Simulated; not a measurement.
## SnS

```xyz
2
Lattice="0.0000 2.9000 2.9000 2.9000 0.0000 2.9000 2.9000 2.9000 0.0000" Properties=species:S:1:pos:R:3 pbc="T T T"
Sn    2.9000    2.9000    2.9000
S     0.0000    0.0000    0.0000
```

Atoms are numbered in the order listed.

The conventional cell has a = 5.800 Å, b = 5.800 Å, c = 5.800 Å, α = 90.00°, β = 90.00°, γ = 90.00°. Sn (atom 1) has 6 S at 2.90 Å as nearest neighbours. S (atom 2) is surrounded by 6 Sn at 2.90 Å.

The cell is COD entry 1537798, as deposited and not checked against the literature; nothing was relaxed.

No spin–orbit coupling, which matters for the heavy atoms here.

All numbers are computed: DFT, PBEsol, all-electron LAPW, scalar-relativistic; DFT, PBEsol, PAW with the program's default frozen-core files, scalar-relativistic.

For LAPW: a Γ-centred 9×9×9 k mesh, Fermi–Dirac smearing of 0.03 eV, basis error target 0.5 meV/atom, no spin polarisation. PAW takes a cutoff of 420 eV at this cell (files made with PBE, cores remade for this functional). The runs share mesh, smearing and spin set-up. Values come from LAPW unless marked.

```json
{"Pressure at this cell": "-1.68 GPa", "Band gap": "0.06 eV, direct, on the line L (0.5, 0.5, 0.5)–W (0.5, 0.25, 0.75) (so small a gap may close at points that the mesh and path miss)", "Löwdin charges (with 0.06 e of the cell spilling out of the atomic basis, so their sizes and signs hang on that basis)": "Sn1 0.39, S2 -0.33 e", "Bader charges (from the PAW run)": "Sn1 +0.98, S2 -0.98 e", "Volume per atom": "24.39 Å³"}
```

Time and hardware: of two timed runs behind this (inputs of 2 atoms), the shorter needed 12 s of wall time and the longer 15 s, on one thread of Arm Neoverse V1. Launch command: `dft run input.yaml --threads 1 --pin off --max-ram 3072MiB --backend cpu --events-out ev --progress --plain --runs-dir out`. The hosts were shared with other jobs. The program was a development build.
